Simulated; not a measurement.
## Li2S: convergence with smearing width

Crystal: Li2S.

```xyz
3
Lattice="0.0000 2.8445 2.8445 2.8445 0.0000 2.8445 2.8445 2.8445 0.0000" Properties=species:S:1:pos:R:3 pbc="T T T"
S     0.0333    0.0456   -0.0106
Li    4.2608    4.2286    4.2270
Li    1.4309    1.4031    1.4414
```

The cell isn't the ideal one: atoms moved at random, drawn with an rms of 0.05 Å.

* Program: an electronic-structure code
* Task: convergence study
* Functional: PBE
* Potentials or basis: built-in PAW
* Cutoff: 420 eV (not typed: the program's choice for these potentials)
* k mesh: 6 × 6 × 6
* Occupations: cold, width 0.3 eV
* Spin: no spin polarisation

These are the settings of the first run; the series varies smearing width, with any setting tied to it.

Hardware: 2 threads of Arm Neoverse V1, on a shared host.

| smearing width | energy less the tightest run, at zero smearing (meV/atom) | SCF cycles | CPU time (s) | peak memory (GiB) |
| --- | --- | --- | --- | --- |
| 0.3 eV | 0.00 | 7 | 5.3 | 0.34 |
| 0.2 eV | 0.00 | 7 | 5.1 | 0.34 |
| 0.15 eV | 0.00 | 7 | 5.2 | 0.34 |
| 0.1 eV | 0.00 | 7 | 5.2 | 0.34 |
| 0.05 eV | 0.00 | 7 | 5.3 | 0.34 |
| 0.025 eV | 0.00 | 7 | 5.3 | 0.34 |
| 0.01 eV | 0.00 | 7 | 5.2 | 0.34 |
| 0.005 eV | 0.00 | 7 | 5.3 | 0.34 |

Against the tightest run, the energy stays within 1 meV/atom from 0.3 eV on. The tightest run that finished is the yardstick and may itself not be fully converged.
